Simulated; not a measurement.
# Al2O3 (R-3c): Ba in place of Al, part 2 of 2

What happens around Ba in place of Al in Al2O3 (R-3c)? The defect sits in a supercell of 40 host atoms, whose cell is held, in several charge states.

DFT PBE, scalar-relativistic, plane waves, PAW. The steps go on from the part before.

### Step 8. Charge -1, atoms relaxed

File input.yaml:

```yaml
crystal:
  lattice:
    - [-4.8085976127, -2.7762451261, 4.374911747]
    - [4.8085976127, -2.7762451261, 4.374911747]
    - [0.0, 5.5524902522, 4.374911747]
  atoms:
    - { symbol: Ba, position: [0.1019969371, 0.1019969371, 0.1019969371] }
    - { symbol: Al, position: [0.6461688678, 0.6438786839, 0.1495281181] }
    - { symbol: Al, position: [0.6438786839, 0.1495281181, 0.6461688678] }
    - { symbol: Al, position: [0.1495281181, 0.6461688678, 0.6438786839] }
    - { symbol: Al, position: [0.3427145865, 0.3427145865, 0.3427145865] }
    - { symbol: Al, position: [0.8438113073, 0.84335182, 0.3639543412] }
    - { symbol: Al, position: [0.84335182, 0.3639543412, 0.8438113073] }
    - { symbol: Al, position: [0.3639543412, 0.8438113073, 0.84335182] }
    - { symbol: Al, position: [0.6492855604, 0.6492855604, 0.6492855604] }
    - { symbol: Al, position: [0.153417234, 0.1471088452, 0.6377786654] }
    - { symbol: Al, position: [0.1471088452, 0.6377786654, 0.153417234] }
    - { symbol: Al, position: [0.6377786654, 0.153417234, 0.1471088452] }
    - { symbol: Al, position: [0.8519009854, 0.8519009854, 0.8519009854] }
    - { symbol: Al, position: [0.3570412248, 0.3588731222, 0.8463855409] }
    - { symbol: Al, position: [0.3588731222, 0.8463855409, 0.3570412248] }
    - { symbol: Al, position: [0.8463855409, 0.3570412248, 0.3588731222] }
    - { symbol: O, position: [0.4066010333, 0.6004679028, 0.749570314] }
    - { symbol: O, position: [0.9122382439, 0.0996375279, 0.7596357591] }
    - { symbol: O, position: [0.8954747596, 0.5957720699, 0.2520938589] }
    - { symbol: O, position: [0.4158740429, 0.0902082878, 0.2656810189] }
    - { symbol: O, position: [0.4101703638, 0.2625341442, 0.5842863238] }
    - { symbol: O, position: [0.9030389932, 0.7437262183, 0.6062506683] }
    - { symbol: O, position: [0.8459583107, 0.3011186851, 0.0969674323] }
    - { symbol: O, position: [0.4062310687, 0.7614545824, 0.0978125499] }
    - { symbol: O, position: [0.6004679028, 0.749570314, 0.4066010333] }
    - { symbol: O, position: [0.0902082878, 0.2656810189, 0.4158740429] }
    - { symbol: O, position: [0.0996375279, 0.7596357591, 0.9122382439] }
    - { symbol: O, position: [0.5957720699, 0.2520938589, 0.8954747596] }
    - { symbol: O, position: [0.749570314, 0.4066010333, 0.6004679028] }
    - { symbol: O, position: [0.2520938589, 0.8954747596, 0.5957720699] }
    - { symbol: O, position: [0.2656810189, 0.4158740429, 0.0902082878] }
    - { symbol: O, position: [0.7596357591, 0.9122382439, 0.0996375279] }
    - { symbol: O, position: [0.2625341442, 0.5842863238, 0.4101703638] }
    - { symbol: O, position: [0.7614545824, 0.0978125499, 0.4062310687] }
    - { symbol: O, position: [0.7437262183, 0.6062506683, 0.9030389932] }
    - { symbol: O, position: [0.3011186851, 0.0969674323, 0.8459583107] }
    - { symbol: O, position: [0.5842863238, 0.4101703638, 0.2625341442] }
    - { symbol: O, position: [0.0969674323, 0.8459583107, 0.3011186851] }
    - { symbol: O, position: [0.0978125499, 0.4062310687, 0.7614545824] }
    - { symbol: O, position: [0.6062506683, 0.9030389932, 0.7437262183] }
  host:
    lattice:
      - [2.4042988063, 1.3881225631, 4.374911747]
      - [-2.4042988063, 1.3881225631, 4.374911747]
      - [0.0, -2.7762451261, 4.374911747]
    atoms:
      - { symbol: Al, position: [0.1478748935, 0.1478748935, 0.1478748935] }
      - { symbol: Al, position: [0.3521251065, 0.3521251065, 0.3521251065] }
      - { symbol: Al, position: [0.6478748935, 0.6478748935, 0.6478748935] }
      - { symbol: Al, position: [0.8521251065, 0.8521251065, 0.8521251065] }
      - { symbol: O, position: [0.9438371958, 0.5561628042, 0.25] }
      - { symbol: O, position: [0.4438371958, 0.75, 0.0561628042] }
      - { symbol: O, position: [0.5561628042, 0.25, 0.9438371958] }
      - { symbol: O, position: [0.25, 0.9438371958, 0.5561628042] }
      - { symbol: O, position: [0.75, 0.0561628042, 0.4438371958] }
      - { symbol: O, position: [0.0561628042, 0.4438371958, 0.75] }
total_charge: -1
basis:
  ecutwfc: 420
  xc_grid: 2
kpoints:
  mp_grid: { grid: [2, 2, 2], shift: [0.5, 0.5, 0.5] }
hamiltonian:
  xc: pbe
scf:
  occupations: { method: gaussian, width: 0.02 }
output:
  forces: true
  stress: false
  eigenvalues: true
  charged_corrections:
    defect_position: [0.14787489, 0.14787489, 0.14787489]
    epsilon: [[10.177, 0.0, 0.0], [0.0, 10.177, 0.0], [0.0, 0.0, 12.532]]
  write_density: true
  write_potential: true
  elf: true
  volumetric_format: npy
relax:
  adjacent_minimum: "off"
  f_tol: 0.03
  max_steps: 40
```

Command:

```console
dft run input.yaml --threads 8 --pin off --max-ram 16384MiB --backend cpu --events-out ev --progress --plain --runs-dir out
```

What it wrote, shortened:

```text
Warning: RAYON_NUM_THREADS=8 ignored (pool sized by the plan → 8); use --threads N
[...]
Pseudopotentials: kind: paw
Pseudopotential: Ba, paw, valence charge 10, recommended cutoff 420 eV (normal), Ba.paw
Pseudopotential: Al, paw, valence charge 3, recommended cutoff 420 eV (normal), Al.paw
Pseudopotential: O, paw, valence charge 6, recommended cutoff 420 eV (normal), O.paw
Functional definition: PBE
[...]
Crystal: 40 atoms, lattice volume = 350.426 Å³
[...]
relax step   4: F+E_penalty+E_count = -27672.45947133 eV  Δ(F+E_penalty+E_count) = -4.596e-3 eV  max|allowed force component| = 6.219e-2 eV/Å  Δτ_max = 0.0158 Å  (4 SCF iters, dr2 threshold 1.02e-5 eV, accepted)
[...]
relax step   5: F+E_penalty+E_count = -27672.46099939 eV  Δ(F+E_penalty+E_count) = -1.528e-3 eV  max|allowed force component| = 1.719e-2 eV/Å  Δτ_max = 0.0059 Å  (5 SCF iters, accepted)
SCF converged after 5 iterations
Free energy (F): -27672.460999 eV
[...]
E sigma→0 (E₀):  -27672.460999 eV
Fermi energy:    12.291060 eV
[...]
```

### Step 9. More of the same log: Ba_Al, charge -1, atoms relaxed at the host's cell

The log, continued:

```text
  E_nonlocal   = 1353.749730
  E_hartree    = 2982.869182
  E_xc         = -2599.858805
  E_vxc        = -2917.570743  (∫ρ·V_xc dr)
  E_paw        = -16050.487873  (= ΣΔE_a)
  E_vpaw       = -970.867229  (= ΣTr[D̂ρ^β])
  E_aug_tail   = 0.061010  (compensation charges beyond the density's cutoff)
  E_ewald      = -10277.463110
  E_smearing   = -0.000000  (= −TS)
  E_closure    = 0.000000  (closes the sum)
  E_deformation_potential = -19.450060  (in the stress; not in F)
  Σ components = -27672.460999   (vs F -27672.460999, Δ=0.00e0)
--- Forces (eV/Å), atoms counted from 1 ---
  atom   1  Ba    -0.00000000    -0.00000000    -0.00428126
  atom   2  Al    -0.00223064     0.00585558    -0.00100623
  atom   3  Al     0.00618640    -0.00099600    -0.00100623
  atom   4  Al    -0.00395577    -0.00485958    -0.00100623
  atom   5  Al     0.00000000     0.00000000     0.01719367
  atom   6  Al     0.00965892    -0.00421716    -0.00330890
  atom   7  Al    -0.00848163    -0.00625629    -0.00330890
  atom   8  Al    -0.00117729     0.01047345    -0.00330890
  atom   9  Al     0.00000000    -0.00000000     0.01250290
  atom  10  Al    -0.00260079    -0.01448996    -0.00319927
  atom  11  Al    -0.01124828     0.00949733    -0.00319927
  atom  12  Al     0.01384907     0.00499263    -0.00319927
  atom  13  Al     0.00000000    -0.00000000    -0.00625673
  atom  14  Al     0.01454394     0.00613320     0.00766182
  atom  15  Al    -0.00196047    -0.01566202     0.00766182
  atom  16  Al    -0.01258347     0.00952883     0.00766182
  atom  17  O     -0.00400522     0.00089982    -0.00673357
  atom  18  O      0.00172962     0.01015999    -0.00909585
  atom  19  O      0.01415259     0.00137196     0.00613012
  atom  20  O     -0.00144732     0.00238009    -0.00156335
  atom  21  O      0.00568448     0.00495816     0.00288166
  atom  22  O     -0.00059195     0.00120678     0.00394844
  atom  23  O     -0.00052906     0.00369486    -0.00344667
  atom  24  O     -0.00327207    -0.00554811     0.00132896
  atom  25  O      0.00278188     0.00301871    -0.00673357
  atom  26  O      0.00278488     0.00006337    -0.00156335
  atom  27  O      0.00793400    -0.00657789    -0.00909585
  atom  28  O     -0.00588814    -0.01294249     0.00613012
  atom  29  O      0.00122335    -0.00391853    -0.00673357
  atom  30  O     -0.00826445     0.01157052     0.00613012
  atom  31  O     -0.00133756    -0.00244346    -0.00156335
  atom  32  O     -0.00966362    -0.00358210    -0.00909585
  atom  33  O      0.00145165    -0.00740198     0.00288166
  atom  34  O     -0.00316877     0.00560776     0.00132896
  atom  35  O      0.00134108    -0.00009075     0.00394844
  atom  36  O      0.00346437    -0.00138925    -0.00344667
  atom  37  O     -0.00713613     0.00244383     0.00288166
  atom  38  O     -0.00293531    -0.00230561    -0.00344667
  atom  39  O      0.00644084    -0.00005964     0.00132896
  atom  40  O     -0.00074913    -0.00111603     0.00394844
  max |Σ_I F_I| component: 5.00e-5 eV/Å
--- Charged-cell corrections in eV (Makov–Payne, q = -1.000 e, ε = [10.177, 10.177, 12.532]) ---
  F (periodic)     = -27672.460999  (uncorrected; the corrections below are reported, never added to it)
  E_corr1          = +0.265629  (monopole, q²α_M/2ε̄L, of the cell on which ε is isotropic)
  F Makov-Payne    = -27672.195371  (F + E_corr1; no measured alignment; for a localised charge, not one spread in a band: unchecked)
  no potential alignment in this run, which stands beside a crystal: run the host's input off dft write-host-input, and read the two finished runs by dft place-levels (neither reads a slab, a wire or a sheet, whose cell leaves a vacuum)
--- Band table (eV) ---
  k-point 0: bands = ["-14.7991", "-10.7380", "-10.2202", "-9.9900", "-9.8573", "-9.6648", "-9.4841", "-9.2820", "-8.9907", "-8.9344", "-8.9259", "-8.7786", "-8.7222", "-8.6623", "-8.5887", "-8.4700", "-8.3478", "-8.2681", "-8.2313", "-8.1367", "-8.1075", "-8.0750", "-7.7820", "-7.7152", "-7.6819", "-0.4574", "-0.3632", "-0.3429", "1.6976", "1.7704", "1.8171", "2.0042", "2.4138", "2.4352", "2.5327", "2.6225", "2.6956", "2.7656", "2.9943", "3.0483", "3.2834", "3.3528", "3.4128", "3.7760", "4.0087", "4.0411", "4.1635", "4.2815", "4.3740", "4.3899", "4.5035", "4.7440", "4.7721", "4.8814", "5.0112", "5.2673", "5.2918", "5.3798", "5.5576", "5.5678", "5.6590", "5.6609", "5.8242", "5.8639", "5.8819", "5.9926", "6.0628", "6.1765", "6.2369", "6.3314", "6.3446", "6.4589", "6.5468", "6.7045", "6.7611", "6.8400", "6.8695", "6.8994", "6.9447", "6.9618", "7.1236", "7.1392", "7.1534", "7.2102", "7.3048", "7.3579", "7.3883", "7.5480", "7.5548", "7.5776", "7.7170", "7.8333", "7.9028", "7.9653", "8.1730", "8.2045", "8.2300", "8.4070", "9.4063", "9.4460", "15.1361", "16.5815", "16.6263", "16.8125", "17.1444", "17.2593", "17.3195", "17.4722", "17.5141", "17.5879", "17.8213", "17.8474", "18.3105", "18.3645", "18.4858", "18.4865", "18.6988", "18.7337", "18.7951", "19.0489", "19.1416", "19.3107", "19.5087", "19.6967", "19.7740", "19.7743", "19.9473", "19.9721", "20.0852", "20.1611", "20.2213", "20.3510", "20.5306", "20.5308", "20.5486", "20.8081", "20.8151", "20.8175", "20.9458", "21.0280"]
  k-point 1: bands = ["-14.7988", "-10.7485", "-10.1682", "-10.0586", "-9.9477", "-9.5478", "-9.4691", "-9.2342", "-8.9955", "-8.9307", "-8.8786", "-8.7645", "-8.7171", "-8.6360", "-8.5966", "-8.5292", "-8.4332", "-8.3055", "-8.2531", "-8.1512", "-8.0933", "-8.0708", "-7.8435", "-7.7313", "-7.5526", "-0.4429", "-0.4033", "-0.3536", "1.5412", "1.9403", "2.0822", "2.1453", "2.2024", "2.3492", "2.4301", "2.5494", "2.7115", "2.8781", "3.0310", "3.1245", "3.2879", "3.4487", "3.6805", "3.7995", "3.9233", "4.0012", "4.0337", "4.0993", "4.2300", "4.3402", "4.5004", "4.7292", "4.8254", "4.8900", "4.9578", "5.0867", "5.1975", "5.3383", "5.4315", "5.4788", "5.5990", "5.6435", "5.8099", "5.9320", "5.9918", "6.0611", "6.2166", "6.2580", "6.3469", "6.3921", "6.4869", "6.5591", "6.5892", "6.6535", "6.6881", "6.7565", "6.8367", "6.9128", "6.9240", "7.0054", "7.0372", "7.1042", "7.1553", "7.2612", "7.3145", "7.4213", "7.4664", "7.5340", "7.5995", "7.6209", "7.6810", "7.7187", "7.7630", "7.9660", "8.0459", "8.2076", "8.4939", "8.7083", "9.1355", "9.3785", "15.3816", "16.5716", "16.6688", "16.8762", "17.0686", "17.1785", "17.2240", "17.5069", "17.6532", "17.8324", "17.9444", "18.0039", "18.1265", "18.2563", "18.3970", "18.5631", "18.6509", "18.7423", "18.8946", "19.0238", "19.0844", "19.1653", "19.2590", "19.4502", "19.4798", "19.5926", "19.7255", "19.8101", "19.9487", "20.0186", "20.1729", "20.3376", "20.4303", "20.5630", "20.7438", "20.8030", "20.8796", "20.9796", "21.0614", "21.1374"]
--- Relaxed structure (5 steps of the walk, 5 accepted, 0 SCFs on fresh bases) ---
  F+E_penalty+E_count = -27672.46099939 eV   max|allowed force component| = 1.719e-2 eV/Å
  atoms:
    - { symbol: Ba, position: [0.1019679574917136, 0.1019679574917136, 0.1019679574917136] }
    - { symbol: Al, position: [0.6452687493563292, 0.6413536324845688, 0.1503713483033815] }
    - { symbol: Al, position: [0.6413536324845689, 0.1503713483033816, 0.6452687493563292] }
    - { symbol: Al, position: [0.15037134830338156, 0.6452687493563292, 0.6413536324845689] }
    - { symbol: Al, position: [0.34378783552325703, 0.34378783552325703, 0.34378783552325703] }
    - { symbol: Al, position: [0.8452427951326109, 0.8438535521406746, 0.36304363064712747] }
    - { symbol: Al, position: [0.8438535521406744, 0.3630436306471275, 0.8452427951326107] }
    - { symbol: Al, position: [0.3630436306471274, 0.8452427951326107, 0.8438535521406745] }
    - { symbol: Al, position: [0.6491017754903461, 0.6491017754903461, 0.6491017754903461] }
    - { symbol: Al, position: [0.15834811206143615, 0.1472526293222122, 0.6384329666700488] }
    - { symbol: Al, position: [0.14725262932221223, 0.6384329666700488, 0.15834811206143615] }
    - { symbol: Al, position: [0.6384329666700488, 0.15834811206143617, 0.14725262932221217] }
    - { symbol: Al, position: [0.8522979182125947, 0.8522979182125947, 0.8522979182125947] }
    - { symbol: Al, position: [0.35556789242551345, 0.3559095327760695, 0.8464375199946615] }
    - { symbol: Al, position: [0.3559095327760695, 0.8464375199946615, 0.35556789242551345] }
    - { symbol: Al, position: [0.8464375199946615, 0.35556789242551345, 0.3559095327760695] }
    - { symbol: O, position: [0.40684463541854715, 0.6000227235609444, 0.7504957886774838] }
    - { symbol: O, position: [0.9132629882678649, 0.09911276248242978, 0.7583544722131125] }
    - { symbol: O, position: [0.8938396966231041, 0.5954721390745723, 0.25241238877514466] }
    - { symbol: O, position: [0.41805601658345265, 0.09008112774227184, 0.26625016898652615] }
    - { symbol: O, position: [0.41078486471490566, 0.2633110620876297, 0.5817173723832115] }
    - { symbol: O, position: [0.9026743057831732, 0.7428873168233358, 0.606982552459894] }
    - { symbol: O, position: [0.8454753054006612, 0.30268760066150807, 0.09457219940170436] }
    - { symbol: O, position: [0.4067408040903171, 0.7616721275646753, 0.09805173209098433] }
    - { symbol: O, position: [0.6000227235609444, 0.7504957886774838, 0.4068446354185472] }
    - { symbol: O, position: [0.09008112774227187, 0.26625016898652615, 0.4180560165834526] }
    - { symbol: O, position: [0.09911276248242984, 0.7583544722131124, 0.9132629882678649] }
    - { symbol: O, position: [0.5954721390745723, 0.25241238877514466, 0.893839696623104] }
    - { symbol: O, position: [0.7504957886774839, 0.40684463541854715, 0.6000227235609444] }
    - { symbol: O, position: [0.25241238877514466, 0.8938396966231041, 0.5954721390745723] }
    - { symbol: O, position: [0.26625016898652615, 0.41805601658345265, 0.09008112774227184] }
    - { symbol: O, position: [0.7583544722131124, 0.9132629882678648, 0.09911276248242962] }
    - { symbol: O, position: [0.26331106208762967, 0.5817173723832115, 0.41078486471490566] }
    - { symbol: O, position: [0.7616721275646753, 0.09805173209098417, 0.40674080409031704] }
    - { symbol: O, position: [0.7428873168233358, 0.606982552459894, 0.9026743057831732] }
    - { symbol: O, position: [0.302687600661508, 0.09457219940170447, 0.8454753054006612] }
    - { symbol: O, position: [0.5817173723832116, 0.4107848647149058, 0.2633110620876298] }
    - { symbol: O, position: [0.09457219940170447, 0.8454753054006611, 0.302687600661508] }
    - { symbol: O, position: [0.09805173209098428, 0.406740804090317, 0.7616721275646753] }
    - { symbol: O, position: [0.606982552459894, 0.9026743057831732, 0.7428873168233358] }
```

Run time: 13 s. Hardware: 8 threads of Arm Neoverse V2, shared host; peak memory 0.83 GiB.

Step by step:

```tsv
step	energy from step 1 (eV/cell)	largest force component (eV/Å)
1	0.0000	0.7621
2	-0.1158	0.3774
3	-0.1463	0.2036
4	-0.1509	0.0622
5	-0.1525	0.0172
```

Step 1 is the start.

The largest move, 0.04 Å, is shared by several atoms, Al12 among them.

Result: free energy -27672.461 eV, gap on the mesh 5.69 eV.

Density in a lattice plane of the grid's cell (edges 7.07 and 7.07 Å, at 0.090 of the third edge), which holds Ba and O.

Values in e/Å³, 12 rows by 12 columns:
```
0.17 0.24 0.40 2.01 2.28 0.31 0.09 0.18 0.15 0.08 0.15 0.21
0.63 0.14 0.42 4.54 6.75 0.72 0.11 0.17 0.15 0.15 0.93 2.64
1.90 0.25 0.26 0.97 1.25 0.30 0.12 0.19 0.17 0.25 2.11 7.37
0.70 0.18 0.08 0.19 0.18 0.13 0.15 0.14 0.09 0.18 0.54 1.44
0.12 0.12 0.11 0.17 0.14 0.15 0.14 0.12 0.15 0.23 0.14 0.12
0.07 0.14 0.15 0.11 0.09 0.09 0.07 0.12 0.61 1.57 0.56 0.09
0.07 0.13 0.11 0.08 0.16 0.23 0.12 0.12 1.32 7.26 2.84 0.20
0.08 0.11 0.09 0.13 0.98 3.37 0.84 0.17 0.57 2.57 1.16 0.17
0.38 0.70 0.42 0.21 1.76 7.33 2.25 0.28 0.19 0.28 0.17 0.12
1.30 1.18 1.45 0.48 0.40 1.16 0.69 0.17 0.11 0.19 0.12 0.23
1.36 0.46 1.17 0.69 0.10 0.11 0.12 0.12 0.17 0.24 0.14 0.24
0.65 1.38 1.15 0.46 0.19 0.07 0.06 0.14 0.15 0.12 0.08 0.12
```
Columns run along the first of these edges and rows up along the second, over one cell in 12 and 12 even steps from the bottom left corner. Atoms in the plane (fractional): Ba at (0.10, 0.10), O at (0.91, 0.76), O at (0.42, 0.27), O at (0.76, 0.41), O at (0.30, 0.85).

ELF in the same plane.

Values, 12 rows by 12 columns:
```
0.08 0.23 0.19 0.82 0.81 0.50 0.05 0.31 0.18 0.03 0.16 0.31
0.71 0.08 0.59 0.71 0.51 0.75 0.04 0.14 0.12 0.10 0.76 0.82
0.84 0.35 0.36 0.81 0.81 0.38 0.06 0.16 0.10 0.31 0.82 0.28
0.81 0.22 0.01 0.08 0.10 0.07 0.11 0.09 0.01 0.20 0.73 0.82
0.16 0.06 0.05 0.14 0.11 0.25 0.24 0.05 0.09 0.29 0.07 0.15
0.06 0.25 0.15 0.08 0.05 0.06 0.06 0.13 0.79 0.84 0.69 0.08
0.05 0.26 0.16 0.04 0.20 0.39 0.13 0.11 0.82 0.31 0.82 0.37
0.04 0.06 0.04 0.12 0.77 0.80 0.78 0.09 0.72 0.81 0.79 0.22
0.64 0.79 0.55 0.10 0.83 0.31 0.84 0.40 0.20 0.35 0.15 0.05
0.90 0.42 0.81 0.50 0.47 0.83 0.80 0.11 0.03 0.15 0.06 0.25
0.83 0.00 0.42 0.78 0.05 0.19 0.19 0.05 0.18 0.30 0.08 0.21
0.80 0.85 0.73 0.21 0.23 0.04 0.05 0.22 0.12 0.10 0.04 0.06
```
Columns run along the first of these edges and rows up along the second, over one cell in 12 and 12 even steps from the bottom left corner. Atoms in the plane (fractional): Ba at (0.10, 0.10), O at (0.91, 0.76), O at (0.42, 0.27), O at (0.76, 0.41), O at (0.30, 0.85).

Both are smooth fields of the valence electrons: close to the nuclei they are not physical.

Outside the cores ELF peaks at 0.87 on the O–Al line, 0.7 Å from O; 0.86 in the shell around O, 0.6 Å from O; 0.85 beside O, off the lines to its neighbours, 0.7 Å from O.

### Step 10. The neighbours

| state | neighbours of the first change (round the atom where it ends) | largest move from the ideal sites (Å) | cell moment (μB) | gap on the mesh (eV) |
| --- | --- | --- | --- | --- |
| ideal sites | 3 O at 1.87, 3 O at 1.99 Å |  | 0.00 |  |
| charge 0 | 3 O at 2.21, 3 O at 2.57 Å | 0.62 | 1.00 | none |
| charge -1 | 3 O at 2.22, 3 O at 2.59 Å | 0.61 | 0.00 | 5.69 |

### Step 11. Charge states against the Fermi level

dft place-levels adds the point-charge and alignment terms and sets the Fermi level at the host's valence top:

```tsv
charge	point-charge term (eV)	alignment (eV)	energy over the neutral state (eV)
0	0.00	0.00	0.00
-1	0.27	-0.80	1.46
```

```tsv
Fermi level (eV)	lowest charge
0.00	0
0.73	0
1.46	-1
2.19	-1
2.93	-1
3.66	-1
4.39	-1
5.12	-1
5.85	-1
```

### Step 12. Outcome

This closing draws on all 2 parts.

| quantity | value |
| --- | --- |
| formation energy, neutral | 8.67 eV |
| largest move, neutral | 0.62 Å |
| host gap | 5.85 eV |
| transition levels over the valence top | (0/-1) 1.46 eV |

What this shows: With atoms taken from and given to the elements' standard states, the neutral defect costs 8.67 eV; that is one limit of the chemical potentials, and it holds no correction for gases. In the neutral cell the 6 nearest neighbours move out by 0.46 Å on average. With charge the mean shift is +0.47 Å at -1. Across the gap the lowest charge state goes 0 → -1. The program doubts the potential alignment. The levels are placed in the host's semilocal Kohn-Sham gap. A cell of 40 atoms is small: the defect feels its images, and no test of size was made.
